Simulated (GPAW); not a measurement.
# K2Se (Fm-3m) in GPAW: equation of state

How stiff is K2Se in PBE, and what volume does it want? The cell is scaled to several volumes.

All numbers are computed with GPAW 26.7.0; they aren't measurements. Logs are shortened: lines on timing, memory, paths and dates and some standing lists are left out, and cuts for length are marked. The log counts tension as positive stress, the text compression.

## Step 1: The structure

It takes space group Fm-3m (No. 225, cubic). The conventional cell has a = 7.676 Å, b = 7.676 Å, c = 7.676 Å, α = 90.00°, β = 90.00°, γ = 90.00°. Around Se (site symmetry m-3m) lie 8 K at 3.32 Å. Around K (site symmetry -43m) lie 4 Se at 3.32 Å.

## Step 2: Equation of state, PBE

run.py

```python
from ase import Atoms
from ase.eos import EquationOfState
from ase.io import Trajectory
from ase.units import GPa
from gpaw import GPAW, PW

atoms = Atoms(['Se', 'K', 'K'],
              cell=[[0.0, 3.838, 3.838],
                    [3.838, 0.0, 3.838],
                    [3.838, 3.838, 0.0]],
              scaled_positions=[[0.0, 0.0, 0.0],
                                [0.75, 0.75, 0.75],
                                [0.25, 0.25, 0.25]],
              pbc=True)

traj = Trajectory('eos.traj', 'w')
volumes, energies = [], []
for x in [0.94, 0.96, 0.98, 1.0, 1.02, 1.04, 1.06]:
    a = atoms.copy()
    a.set_cell(atoms.cell * x**(1 / 3), scale_atoms=True)
    calc = GPAW(mode=PW(600),
                xc='PBE',
                kpts={'size': (6, 6, 6), 'gamma': True},
                occupations={'name': 'fermi-dirac', 'width': 0.05},
                nbands=22,
                convergence={'density': 1e-05, 'energy': 1e-05},
                maxiter=150,
                txt=f'eos-{x:.2f}.txt')
    a.calc = calc
    energies.append(a.get_potential_energy(force_consistent=True))
    volumes.append(a.get_volume())
    p = -a.get_stress()[:3].mean() / GPa
    calc.write(f'eos-{x:.2f}.gpw')
    traj.write(a)
    print(f'{x:.2f} {volumes[-1]:10.4f} A^3 {energies[-1]:14.6f} eV {p:9.3f} GPa', flush=True)

v0, e0, B = EquationOfState(volumes, energies, eos='birchmurnaghan').fit()
print(f'V0 = {v0:.4f} A^3, E0 = {e0:.6f} eV, B0 = {B / GPa:.2f} GPa')
```

Potentials or basis: GPAW PAW data sets (gpaw-data 1.2.1), pw.

Started as:

```bash
OMP_NUM_THREADS=1 python run.py
```

The program printed:

```text
__  _  _
 | _ |_)|_||  |
 |__||  | ||/\| - 26.7.0

Input parameters:
  mode=PW(ecut=600.0),
  convergence={'density': 1e-05, 'energy': 1e-05},
  kpts=MonkhorstPack(size=(6, 6, 6), gamma=True),
  maxiter=150,
  nbands=22,
  occupations=Occupations(name='fermi-dirac', width=0.05),
  xc=XC(name='PBE')

Diagonalizing LCAO Hamiltonian
Converting LCAO to pw mode

                         K

             K

       Se

Atoms  # Å, Bohr magnetons
|   | symbol |        x |        y |        z |    initial magnetic moments |
|---|--------|----------|----------|----------|-----------------------------|
| 0 |     Se | 0.000000 | 0.000000 | 0.000000 | ( 0.0000,  0.0000,  0.0000) |
| 1 |      K | 5.639477 | 5.639477 | 5.639477 | ( 0.0000,  0.0000,  0.0000) |
| 2 |      K | 1.879826 | 1.879826 | 1.879826 | ( 0.0000,  0.0000,  0.0000) |

Unit cell  # Å
| periodic |        x |        y |        z |  lengths |    angles |
|----------|----------|----------|----------|----------|-----------|
|      yes | 0.000000 | 3.759651 | 3.759651 | 5.316950 | 60.000000 |
|      yes | 3.759651 | 0.000000 | 3.759651 | 5.316950 | 60.000000 |
|      yes | 3.759651 | 3.759651 | 0.000000 | 5.316950 | 60.000000 |

Number of symmetries: 48
Symmetry operations  # r_c * U_cc + t_c -> r_c
|    | kind |            matrix            |
|----|------|------------------------------|
|  0 |  σ   |  1, 0, 0,  1, 0,-1,  1,-1, 0 |
|  1 |  C2  |  1, 0, 0,  1,-1, 0,  1, 0,-1 |
|  2 |  E   |  1, 0, 0,  0, 1, 0,  0, 0, 1 |
|  3 |  σ   |  1, 0, 0,  0, 0, 1,  0, 1, 0 |
|  4 |  C4  |  1, 0,-1,  1, 0, 0,  1,-1, 0 |
|  5 |  S6  |  1, 0,-1,  1,-1, 0,  1, 0, 0 |
|  6 |  σ   |  1, 0,-1,  0, 1,-1,  0, 0,-1 |
|  7 |  C3  |  1, 0,-1,  0, 0,-1,  0, 1,-1 |
|  8 |  S6  |  1,-1, 0,  1, 0, 0,  1, 0,-1 |
|  9 |  C4  |  1,-1, 0,  1, 0,-1,  1, 0, 0 |
| 10 |  C3  |  1,-1, 0,  0,-1, 1,  0,-1, 0 |
| 11 |  σ   |  1,-1, 0,  0,-1, 0,  0,-1, 1 |
| 12 |  σ   |  0, 1, 0,  1, 0, 0,  0, 0, 1 |
| 13 |  C4  |  0, 1, 0,  0, 1,-1, -1, 1, 0 |
| 14 |  C3  |  0, 1, 0,  0, 0, 1,  1, 0, 0 |
| 15 |  S6  |  0, 1, 0, -1, 1, 0,  0, 1,-1 |
| 16 |  C2  |  0, 1,-1,  1, 0,-1,  0, 0,-1 |
| 17 |  σ   |  0, 1,-1,  0, 1, 0, -1, 1, 0 |
| 18 |  S4  |  0, 1,-1,  0, 0,-1,  1, 0,-1 |
| 19 |  C4  |  0, 1,-1, -1, 1, 0,  0, 1, 0 |
| 20 |  C3  |  0, 0, 1,  1, 0, 0,  0, 1, 0 |
| 21 |  σ   |  0, 0, 1,  0, 1, 0,  1, 0, 0 |
| 22 |  S6  |  0, 0, 1,  0,-1, 1, -1, 0, 1 |
| 23 |  C4  |  0, 0, 1, -1, 0, 1,  0,-1, 1 |
| 24 |  S4  |  0, 0,-1,  1, 0,-1,  0, 1,-1 |
| 25 |  C3  |  0, 0,-1,  0, 1,-1,  1, 0,-1 |
| 26 |  C2  |  0, 0,-1,  0,-1, 0, -1, 0, 0 |
| 27 |  S6  |  0, 0,-1, -1, 0, 0,  0,-1, 0 |
| 28 |  S4  |  0,-1, 1,  1,-1, 0,  0,-1, 0 |
| 29 |  C4  |  0,-1, 1,  0, 0, 1, -1, 0, 1 |
| 30 |  C2  |  0,-1, 1,  0,-1, 0,  1,-1, 0 |
| 31 |  σ   |  0,-1, 1, -1, 0, 1,  0, 0, 1 |
| 32 |  C3  |  0,-1, 0,  1,-1, 0,  0,-1, 1 |
| 33 |  S6  |  0,-1, 0,  0, 0,-1, -1, 0, 0 |
| 34 |  S4  |  0,-1, 0,  0,-1, 1,  1,-1, 0 |
| 35 |  C2  |  0,-1, 0, -1, 0, 0,  0, 0,-1 |
| 36 |  C2  | -1, 1, 0,  0, 1, 0,  0, 1,-1 |
| 37 |  S6  | -1, 1, 0,  0, 1,-1,  0, 1, 0 |
| 38 |  S4  | -1, 1, 0, -1, 0, 1, -1, 0, 0 |
| 39 |  C3  | -1, 1, 0, -1, 0, 0, -1, 0, 1 |
| 40 |  S6  | -1, 0, 1,  0, 0, 1,  0,-1, 1 |
| 41 |  C2  | -1, 0, 1,  0,-1, 1,  0, 0, 1 |
| 42 |  C3  | -1, 0, 1, -1, 1, 0, -1, 0, 0 |
| 43 |  S4  | -1, 0, 1, -1, 0, 0, -1, 1, 0 |
| 44 |  C2  | -1, 0, 0,  0, 0,-1,  0,-1, 0 |
| 45 |  i   | -1, 0, 0,  0,-1, 0,  0, 0,-1 |
| 46 |  σ   | -1, 0, 0, -1, 1, 0, -1, 0, 1 |
| 47 |  C2  | -1, 0, 0, -1, 0, 1, -1, 1, 0 |

BZ-sampling:
  Number of BZ points: 216
  Number of IBZ points: 16

  Monkhorst-Pack size: [6, 6, 6]
  Monkhorst-Pack shift: [0.08333333333333333, 0.08333333333333333, 0.08333333333333333]

K-points  # in reciprocal-cell coordinates
|     |                                coordinates |     weight |
|-----|--------------------------------------------|------------|
|   0 | (  0.00000000,   0.00000000,   0.00000000) | 0.00462963 |
|   1 | (  0.16666667,   0.16666667,   0.00000000) | 0.02777778 |
|   2 | (  0.16666667,   0.16666667,   0.16666667) | 0.03703704 |
|   3 | (  0.33333333,   0.16666667,   0.16666667) | 0.05555556 |
|   4 | (  0.33333333,   0.33333333,  -0.33333333) | 0.05555556 |
|   5 | (  0.33333333,   0.33333333,   0.00000000) | 0.02777778 |
|   6 | (  0.33333333,   0.33333333,   0.16666667) | 0.11111111 |
|   7 | (  0.33333333,   0.33333333,   0.33333333) | 0.03703704 |
|   8 | (  0.50000000,   0.33333333,  -0.33333333) | 0.11111111 |
|   9 | (  0.50000000,   0.33333333,  -0.16666667) | 0.05555556 |
| ... |                                            |            |
|  15 | (  0.50000000,   0.50000000,   0.50000000) | 0.01851852 |

Plane wave coefficients: 3582
Cutoff: 600.0 eV

Spin-components: 1 (collinear spins)
Bands:           22
Projectors:      15
Spin-degeneracy: 2
Datatype:        complex128

Parallelization:
  kpt:    1
  domain: 1
  band:   1

Density:
  Valence electrons: 24.0
  Components: 1
  Grid points: [32 32 32]
  Charge: 0.0  # |e|

Potential:
  Grid points: [32 32 32]

species:
  Se:
    name:    Selenium
    Z:       34.0
    valence: 6
    core:    28
    charge:  0.0  # [|e|]
    compensation charges:
      type: gauss
      rc: 0.27  # [Å]
      lmax: 2
    cutoffs:
      filter: 1.77  # [Å]
      core: 2.67  # [Å]
    projectors
    | kind |    occ | energy [eV] | rcut [Å] |
    |------|--------|-------------|----------|
    |   4s |  2.000 |     -17.277 |    0.847 |
    |   4p |  4.000 |      -6.512 |    1.005 |
    |    s |        |       9.935 |    0.847 |
    |    p |        |      20.699 |    1.005 |
    |    d |        |       0.000 |    0.847 |

    Using partial waves for Se as LCAO basis

  K:
    name:    Potassium
    Z:       19.0
    valence: 9
    core:    10
    charge:  0.0  # [|e|]
    compensation charges:
      type: gauss
      rc: 0.35  # [Å]
      lmax: 2
    cutoffs:
      filter: 1.91  # [Å]
      core: 1.27  # [Å]
    projectors
    | kind |    occ | energy [eV] | rcut [Å] |
    |------|--------|-------------|----------|
    |   3s |  2.000 |     -35.338 |    1.122 |
    |   4s |  1.000 |      -2.319 |    1.122 |
    |   3p |  6.000 |     -18.813 |    1.106 |
    |    p |        |       8.398 |    1.106 |
    |    d |        |       0.000 |    0.937 |

    Using partial waves for K as LCAO basis

Reference energy: -98868.038567  # eV

eigensolver:
  PPCG
  Converge bands: occupied
  niter=2

density mixing:
  MSR1-Mixer
  Pratt-step length: 0.05
  Maximum mixing coefficient: 0.75
  Old densities: 10
  SVD Regularization: 0.005
  Good broyden scale: 1.0
  Trust region scale: 1.0
  Backstep threshold: 4.0
  History deletion threshold: 6.0
  Fourier metric: weight=20.0, sigma=0.015

occupation numbers:
  Fermi-Dirac:
    width: 0.0500  # eV

poisson solver:
  ecut: 4800.0  # eV

xc functional:
  name: PBE with 2 nearest neighbor stencil

convergence criteria:
- Maximum integral of absolute [dens]ity change: 1e-05 electrons / valence electron
- Maximum [total energy] change in last 3 cyles: 1e-05 eV / valence electron
- Maximum integral of absolute [eigenst]ate change: 4e-08 eV^2 / valence electron
maximum number of iterations: 150

SCF iterations
|iter     | |      energy | eigst |  dens |
|---------|-|-------------|-------|-------|
|iter:   1| |  -10.140150 | -0.07 |       |
|iter:   2| |   -9.946756 | -2.15 | -1.09 |
|iter:   3| |   -9.220124 | -1.51 | -1.13 |
|iter:   4| |   -9.212662 | -2.82 | -1.58 |
|iter:   5| |   -9.215422 | -3.62 | -1.91 |
|iter:   6| |   -9.215817 | -5.01 | -2.59 |
|iter:   7| |   -9.215861 | -6.25 | -3.31 |
|iter:   8| |   -9.215869c| -6.93 | -3.77 |
|iter:   9| |   -9.215869c| -7.49c| -4.66 |
|iter:  10| |   -9.215869c| -7.74c| -5.01c|

Converged in 10 steps
Energy contributions relative to reference atoms: (reference = -98868.038567)

Energy contributions:
  Kinetic:           6.106354
  Coulomb:          -2.850589
  Zero:             -1.343872
  External:          0.000000
  Xc:              -11.127763
  Entropy:          -0.000000
  Spinorbit:         0.000000
  ----------------------------
  Free energy:      -9.215869
  Extrapolated:     -9.215869

dipole moment: (-27.658398, -27.658398, -27.658398)  # |e|*Ang

Fermi level: 2.745
Eigenvalues  # (at kpt = [0.000, 0.000, 0.000])
| band index |      eig [eV] | occ [0-2] |
|------------|---------------|-----------|
|          0 |       -27.617 |     2.000 |
|        ... |               |           |
|          4 |       -11.245 |     2.000 |
|          5 |       -11.034 |     2.000 |
|          6 |       -11.034 |     2.000 |
|          7 |       -11.034 |     2.000 |
|          8 |        -8.471 |     2.000 |
|          9 |         1.402 |     2.000 |
[... 8 lines left out ...]
|         18 |         9.609 |     0.000 |
|         19 |         9.609 |     0.000 |
|        ... |               |           |
|         21 |        11.389 |     0.000 |

Gap: 2.296 eV
Transition (v -> c):
  (s=0, k=12, n=11, [0.50, 0.50, 0.00]) -> (s=0, k=0, n=12, [0.00, 0.00, 0.00])
Direct/indirect transitions are different
Direct gap: 2.481 eV
Transition at: (s=0, k=0, n=11, [0.00, 0.00, 0.00])

Stress tensor  # eV/Ang^3
|         x |         y |         z |
|-----------|-----------|-----------|
| -0.010629 | -0.000000 |  0.000000 |
| -0.000000 | -0.010629 |  0.000000 |
|  0.000000 |  0.000000 | -0.010629 |

# Writing to eos-0.94.gpw (mode='')
```

It took 2.5 min on 1 thread of Arm Neoverse V1, shared host; peak memory 0.29 GiB.

Results:

```yaml
Equilibrium_volume: 38.72 Å³/atom
Bulk_modulus: 15.9 GPa
Pressure_derivative_of_the_bulk_modulus: 4.3
```

Energy against volume, from the lowest point:
```csv
volume (Å³/atom),energy (meV/atom)
35.428,16.16
36.182,9.21
36.936,4.34
37.690,1.33
38.444,0.00
39.197,0.19
39.951,1.74
```

PBE usually gives volumes a little too large and moduli too small. Zero-point motion and thermal expansion aren't in these numbers.
